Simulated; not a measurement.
# Sensitivity of the gradients in H10SO8 to the input

Cell: an entry of the Crystallography Open Database (COD), taken as it stands.

```cif
data_H10SO8
_symmetry_space_group_name_H-M 'P-42_1c'
_symmetry_Int_Tables_number 114
_cell_length_a 7.4820
_cell_length_b 7.4820
_cell_length_c 6.3530
_cell_angle_alpha 90.000
_cell_angle_beta 90.000
_cell_angle_gamma 90.000
loop_
_atom_site_label
_atom_site_type_symbol
_atom_site_symmetry_multiplicity
_atom_site_Wyckoff_symbol
_atom_site_fract_x
_atom_site_fract_y
_atom_site_fract_z
H1 H 8 e 0.1949 0.3545 0.5995
H9 H 8 e 0.0032 0.2681 0.6901
H17 H 4 d 0.0000 0.5000 0.5795
S S 2 a 0.0000 0.0000 0.0000
O23 O 8 e 0.0600 0.3498 0.5796
O31 O 8 e 0.1370 0.0882 0.1321
```

One atom of each set is listed.

Reference run. All values are calculated (DFT, PBE, plane waves and PAW, scalar-relativistic, 420 eV cutoff, Γ-centred 3×3×4 k-points, Fermi–Dirac smearing 0.02 eV), not measured.

Q: The input is changed as follows: `hamiltonian.xc`: pbe → rpbe; `basis.xc_grid`: not typed → 2; `kpoints.mp_grid.shift`: not typed → [0.5, 0.5, 0.5]. What happens to V_zz (10²¹ V/m²) and η?

A: 

```csv
site,V_zz reference,η reference,V_zz changed,η changed
H1,2.42,0.17,2.40,0.18
H9,2.34,0.17,2.32,0.17
H17,0.37,0.83,0.33,0.94
S,-0.025,0.00,-0.024,0.00
O23,-12.83,0.57,-13.10,0.57
O31,13.05,0.25,13.13,0.26
```

The largest change of V_zz is on O23, from -12.83 to -13.10. In per cent, |V_zz| changes by -1 on H, +1 to +2 on O (all sites that start above 0.5). SCF iterations: 8 and 7.

On the reference run: The largest force is 0.9 eV/Å, so the atoms aren't at the calculated equilibrium and relaxing them would move these values. The lattice is static: at room temperature water may turn and average the couplings of its hydrogen.

Timing: of two timed runs behind this (inputs of 38 atoms), the shorter took 22 s of wall time and the longer 29 s, on one thread of Intel Xeon Platinum 8488C (Sapphire Rapids). Launch command: `dft run input.yaml --threads 1 --pin off --max-ram 2560MiB --backend cpu --events-out ev --progress --plain --runs-dir out`. The hosts were shared, so the times are rough. The program was a development build.
